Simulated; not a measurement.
**Zr$_{2}$Cu: all-electron results**

```xyz
3
Lattice="-1.6102 1.6102 5.5916 1.6102 -1.6102 5.5916 1.6102 1.6102 -5.5916" Properties=species:S:1:pos:R:3 pbc="T T T"
Zr    0.0000    0.0000    3.8023
Zr    0.0000    0.0000    7.3809
Cu    0.0000    0.0000    0.0000
```

Atoms are numbered in the order listed.

Conventional cell: a = 3.220 Å, b = 3.220 Å, c = 11.183 Å, α = 90.00°, β = 90.00°, γ = 90.00°. Zr (atom 1) has 4 Cu at 2.90 Å and 8 Zr at 3.04 to 3.22 Å as nearest neighbours. Cu (atom 3) has 8 Zr at 2.90 Å and 4 Cu at 3.22 Å as nearest neighbours.

The geometry is COD entry 1524981, unchecked; take it as a test cell.

Spin polarisation is left out, and whether a magnetic state lies lower isn't shown here.

Level of theory: DFT, LDA, all-electron LAPW, scalar-relativistic.

Numerical set-up: a Γ-centred 14×14×14 k mesh, Fermi–Dirac smearing of 0.05 eV, basis error target 1 meV/atom, no spin polarisation.

| Quantity | Value |
| --- | --- |
| Pressure at this cell | -6.02 GPa |
| Band gap | none: with an odd electron count and no spin polarisation the bands can't all be full, a metal in this set-up (in compounds, spin order or a distortion in a larger cell can open a gap) |
| Stress xx, yy, zz (compression positive) | -6.11, -6.11, -5.83 GPa |
| Largest force | 1.030 eV/Å on Zr2 |
| Density of states at the Fermi level (0.2 eV bin) | 1.62 states/eV per cell |
| Löwdin charges (with 0.28 e of the cell spilling out of the atomic basis, so their sizes and signs hang on that basis) | Zr1 -0.03, Cu3 0.34 e |
| Volume per atom | 19.33 Å³ |

Cost: the run behind this (3 atoms in its input) took 3.6 min on one thread of Arm Neoverse V1, with a peak memory of 1.2 GiB. Command: `dft run input.yaml --threads 1 --pin off --max-ram 4096MiB --backend cpu --events-out ev --progress --plain --runs-dir out`. The host was shared with other jobs. The program was a development build.
